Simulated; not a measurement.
BiSe:

```
Bi Se
1.0
     0.00000    2.99500    2.99500
     2.99500    0.00000    2.99500
     2.99500    2.99500    0.00000
Bi Se
1 1
Direct
  0.00000 0.00000 0.00000
  0.50000 0.50000 0.50000
```

Measurements of this composition are mostly on another form, of space group No. 164.

| Quantity | Value |
| --- | --- |
| Program | unnamed code |
| Task | relaxation of cell and atoms |
| Functional | PBE |
| Dispersion | D3(BJ) |
| Potentials or basis | built-in PAW |
| Cutoff | 420 eV (not typed: the program's choice for these potentials) |
| k mesh | 8 × 8 × 8 |
| Occupations | fermi-dirac, width 0.05 eV |
| Spin | no spin polarisation |

At the start: volume 26.87 Å³/atom.

Question: How do energy, volume and symmetry change on relaxing?

Answer: It ends after 5 steps and the volume is 28.13 Å³/atom (+4.7 %); space group Fm-3m (No. 225, to 0.05 Å).

Step by step:
| step | energy change (eV) | largest force (eV/Å) | volume (Å³) |
| --- | --- | --- | --- |
| 1 | 0.0000 | 0.0000 | 53.73 |
| 2 | -0.0068 | 0.0000 | 58.51 |
| 3 | -0.0231 | 0.0000 | 56.43 |
| 4 | -0.0232 | 0.0000 | 56.26 |
| 5 | -0.0236 | 0.0000 | 56.26 |

Final structure:
```
Bi Se
1.0
     0.00000    3.04133    3.04133
     3.04133    0.00000    3.04133
     3.04133    3.04133    0.00000
Bi Se
1 1
Cartesian
  0.0000 0.0000 0.0000
  3.0413 3.0413 3.0413
```

Caveat: the plane-wave basis is chosen anew once the cell has moved, so the energies of steps on either side of that aren't comparable; pairwise dispersion overbinds metals, which lowers pressure and volume.

Time and hardware: the PBE+D3(BJ) cell relaxation behind this (2 atoms in its input) took 3.4 s on 2 threads of Intel Xeon 6975P-C (Granite Rapids), with a peak memory of 0.4 GiB. Launch command: `dft run input.yaml --threads 2 --pin off --max-ram 5632MiB --backend cpu --events-out ev --progress --plain --runs-dir out`. The host was shared, so the time is rough. The program was a development build.
